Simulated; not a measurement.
**Nb: molecular dynamics**

Purpose: to ramp the temperature up and watch the lattice. Runs: 220 steps of 3 fs under a Langevin thermostat, set from 300 K to 4200 K by a schedule. The start is the crystal (bcc), its volume scaled by 1.05.

Method: DFT PBE+D3(BJ), plane waves, PAW, scalar-relativistic, no spin polarisation.

**1. Starting point**

The cell holds 16 atoms (Nb16): a = 6.708 Å, b = 6.708 Å, c = 6.708 Å, α = 90.00°, β = 90.00°, γ = 90.00°.

Coordinates:

```xyz
16
Lattice="6.7082 0.0000 0.0000 0.0000 6.7082 0.0000 0.0000 0.0000 6.7082" Properties=species:S:1:pos:R:3 pbc="T T T"
Nb    0.0000    0.0000    0.0000
Nb    3.3541    0.0000    0.0000
Nb    0.0000    3.3541    0.0000
Nb    0.0000    0.0000    3.3541
Nb    1.6771    1.6771    1.6771
Nb    3.3541    3.3541    0.0000
Nb    3.3541    0.0000    3.3541
Nb    5.0312    1.6771    1.6771
Nb    0.0000    3.3541    3.3541
Nb    1.6771    5.0312    1.6771
Nb    1.6771    1.6771    5.0312
Nb    3.3541    3.3541    3.3541
Nb    5.0312    5.0312    1.6771
Nb    5.0312    1.6771    5.0312
Nb    1.6771    5.0312    5.0312
Nb    5.0312    5.0312    5.0312
```

**2. Dynamics**

220 steps of 3 fs under a Langevin thermostat, set from 300 K to 4200 K by a schedule.

Contents of input.yaml:

```yaml
crystal:
  lattice:
    - [6.708216, 0.0, 0.0]
    - [0.0, 6.708216, 0.0]
    - [0.0, 0.0, 6.708216]
  atoms:
    - { symbol: Nb, position: [0.0, 0.0, 0.0] }
    - { symbol: Nb, position: [0.5, 0.0, 0.0] }
    - { symbol: Nb, position: [0.0, 0.5, 0.0] }
    - { symbol: Nb, position: [0.0, 0.0, 0.5] }
    - { symbol: Nb, position: [0.25, 0.25, 0.25] }
    - { symbol: Nb, position: [0.5, 0.5, 0.0] }
    - { symbol: Nb, position: [0.5, 0.0, 0.5] }
    - { symbol: Nb, position: [0.75, 0.25, 0.25] }
    - { symbol: Nb, position: [0.0, 0.5, 0.5] }
    - { symbol: Nb, position: [0.25, 0.75, 0.25] }
    - { symbol: Nb, position: [0.25, 0.25, 0.75] }
    - { symbol: Nb, position: [0.5, 0.5, 0.5] }
    - { symbol: Nb, position: [0.75, 0.75, 0.25] }
    - { symbol: Nb, position: [0.75, 0.25, 0.75] }
    - { symbol: Nb, position: [0.25, 0.75, 0.75] }
    - { symbol: Nb, position: [0.75, 0.75, 0.75] }
basis:
  ecutwfc: 420.0
kpoints:
  mp_grid: { grid: [2, 2, 2] }
hamiltonian:
  xc: pbe
  dispersion: d3bj
scf:
  occupations: { method: fermi_dirac, width: 0.36 }
  lower_state_search: "off"
md:
  timestep: 3
  n_steps: 220
  ensemble: nvt_langevin
  temperature: 300.0
  initial_velocities: maxwell_boltzmann
  seed: 391655
  friction: 0.02
  temperature_schedule: [{ n_steps: 220, end_temperature: 4200.0 }]
```

Run with:

```bash
> dft run input.yaml --threads 2 --pin off --max-ram 5120MiB --backend cpu --events-out ev --progress --plain --runs-dir out
```

Before running it: what results should come out? Wanted: temperature, first and last step; temperature, second half; potential energy, second half.

The runs gave:

```
                        quantity                             value
                          length                 220 steps of 3 fs
temperature, first and last step                    281 and 3063 K
        temperature, second half  mean 2846 K, from 1306 to 4239 K
   potential energy, second half      +371 meV/atom from the start
```

In words: The run blows up, reaching 4239 K, so it describes no real motion. 660 fs on 16 atoms is far too short and small for converged averages.

**Sources of the measured values.**

In body-centred cubic niobium, a metal bound largely by its 4d electrons, each atom has eight nearest neighbours and six more one cell edge away. X-ray diffraction on annealed rolled foil gives that edge as a = 3.301 Å [3]. EXAFS on an 8 µm foil treated in vacuum at 900 °C puts the two shells at 2.850 ± 0.005 and 3.289 ± 0.007 Å [1]. The second distance is 0.012 Å below the diffraction edge; vibration across the bond would lengthen an EXAFS distance, so it does not explain the difference. A static lattice should be smaller than one at room temperature, by roughly 0.005 Å from thermal expansion and a little more from zero-point motion.

The metallic Nb 3d₅/₂ level lies at 202.5 eV at 473 K, fitted as a weak component beneath native oxide [2].

The superconducting transition was measured here on films. Resistance gives 7.5 K for a sputtered layer on NbP, against a quoted bulk value of 9.3 K [4], and 8.36 ± 0.03 K for a film on sapphire with the radiation shield closed, or 8.00 K with it open [5]; the sensor sat near the sample and not on the film, so these two readings differ through thermometry rather than through the film itself. The quality factor of a niobium-coated microwave cavity indicates 9 K [6]. Disorder and dissolved oxygen, which both lower the transition temperature, may contribute to the film values below that of the bulk.

Sources

[1] "High-temperature treatments of niobium under high vacuum, dilute air- and nitro­gen-atmospheres as investigated by in situ X-ray absorption spectroscopy" (2021, doi:10.1107/S1600577520013557)
[2] "Selective thermal evolution of native oxide layer in Nb and Nb3Sn-coated SRF grade Nb: An in-situ angular XPS study" (2023, arXiv:2304.06112)
[3] "Mössbauer and X-ray Studies of Radiation-Induced Processes in Nb–Zr Alloys Implanted with 57Fe Ions" (2023, doi:10.3390/ma16103813)
[4] "Conductance spectra of (Nb, Pb, In)/NbP -- superconductor/Weyl semimetal junctions" (2019, arXiv:1908.07359)
[5] "Combined Raman spectroscopy and electrical transport measurements in ultra-high vacuum down to 3.7 K" (2024, arXiv:2410.03271)
[6] "Development and characterization of Nb3Sn/Al2O3 superconducting multilayers for particle accelerators" (2021, doi:10.1038/s41598-021-87119-9)

Time and hardware: the PBE-D3(BJ) dynamics run behind this (16 atoms in its input) took 31 min of wall time on 2 threads of Arm Neoverse V1. The host was shared, so the time is rough. The program was a development build.
